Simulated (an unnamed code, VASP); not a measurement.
# Two plane-wave programs on InGaP2

```
CELL_PARAMETERS angstrom
2.04080 1.17826 6.67828
-2.04080 1.17826 6.67828
0.00000 -2.35651 6.67828
ATOMIC_POSITIONS crystal
In 0.49975 0.49975 0.49975
Ga 0.99978 0.99978 0.99978
P 0.37004 0.37004 0.37004
P 0.88043 0.88043 0.88043
```

Change from the starting cell: volume scaled by 1.02.

Alike in both runs: task single point; functional PBE; k mesh 8 × 8 × 8; occupations fermi-dirac, width 0.05 eV; no spin polarisation.

```csv
,VASP,unnamed code
version,VASP 6.6.1,unnamed code
potentials or method,"VASP PAW PBE potentials, release 64 (In_d, Ga_d, P)",unnamed-code PAW
plane-wave cutoff (eV),520,420
valence electrons in the cell,36,36
```

VASP gave:

| Quantity | Value |
| --- | --- |
| gap on the k mesh at the Fermi level (eV) | 0.44 |
| least direct gap on the mesh (eV) | 0.44 |
| pressure (GPa) | -1.2 |
| rms of the force components (eV/Å) | 0.022 |

Q: Which values does the unnamed code return?

A: gap on the k mesh at the Fermi level (eV): 0.45; least direct gap on the mesh (eV): 0.45; pressure (GPa): -1.2; rms of the force components (eV/Å): 0.021.

Atom by atom the forces differ by 0.002 eV/Å (rms over components).

Caveats: spin-orbit coupling is left out, which moves the levels of the heavy elements. A k mesh can miss the band edges.

Cost of the runs:

|  | VASP | unnamed code |
| --- | --- | --- |
| wall time | not given | 6.2 s |
| run on | 1 core | 2 threads |
| processor | AMD EPYC 9R45 (Zen 5) | Intel Xeon at 2.7 GHz |
| launch command | `mpirun -np 1 vasp_std > vasp.out` | `dft run input.yaml --threads 2 --pin off --max-ram 5120MiB --backend cpu --events-out ev --progress --plain --runs-dir out` |

Each time is that of a single run on a shared host, so it is rough. A time includes anything else that the run computed. The unnamed code was a development build.
